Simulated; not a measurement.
# P2S3, one structure, two calculations

Cell: a computed structure from the Materials Project (it need not be an observed phase).

Space group P2_1/m (No. 11); a = 6.7749, b = 10.8010, c = 7.0560 Å, β = 90.89°.

```csv
site,Wyckoff,site symmetry,x,y,z
P1,4f,1,0.7539,0.1137,0.7307
P5,2e,m,0.7917,0.2500,0.4899
P7,2e,m,0.3307,0.2500,0.6112
S9,4f,1,0.8916,0.5413,0.7471
S13,4f,1,0.4445,0.0929,0.7528
S17,2e,m,0.8509,0.2500,0.9289
S19,2e,m,0.5172,0.2500,0.3655
```

One atom of each set is listed.

First run. Computed with an electronic-structure code: DFT, PBE, plane waves and PAW, scalar-relativistic, 420 eV cutoff, Γ-centred 4×3×4 k-points, Fermi–Dirac smearing 0.02 eV.

```tsv
site	V_zz (10²¹ V/m²)	η
P1	-5.42	0.45
P5	-9.76	0.02
P7	-11.68	0.06
S9	18.33	0.06
S13	-19.99	0.60
S17	-18.44	0.63
S19	-19.01	0.80
```

Second run. The same atoms and settings, except that the gradients are read without the response of the frozen cores to their surroundings (frozen_core: stored), which the first run includes.

(1) What does the second run give?

Results:

(1) 

| site | V_zz | η | change of V_zz |
| --- | --- | --- | --- |
| P1 | -5.39 | 0.45 | +0.03 |
| P5 | -9.63 | 0.03 | +0.13 |
| P7 | -11.54 | 0.06 | +0.14 |
| S9 | 17.90 | 0.06 | -0.43 |
| S13 | -19.64 | 0.60 | +0.35 |
| S17 | -18.10 | 0.64 | +0.34 |
| S19 | -18.69 | 0.80 | +0.32 |

The largest change of V_zz is on S9, from 18.33 to 17.90. In per cent, |V_zz| changes by -1 on P, -2 on S (all sites that start above 0.5).

The largest force is 0.6 eV/Å, so the atoms aren't at the calculated equilibrium and relaxing them would move these values.

Of two timed runs behind this (inputs of 20 atoms), the shorter took 45 s of wall time and the longer 51 s, on one thread of Intel Xeon 6975P-C (Granite Rapids). Launch command: `dft run input.yaml --threads 1 --pin off --max-ram 2560MiB --backend cpu --events-out ev --progress --plain --runs-dir out`. The hosts were shared with other jobs. The program was a development build.
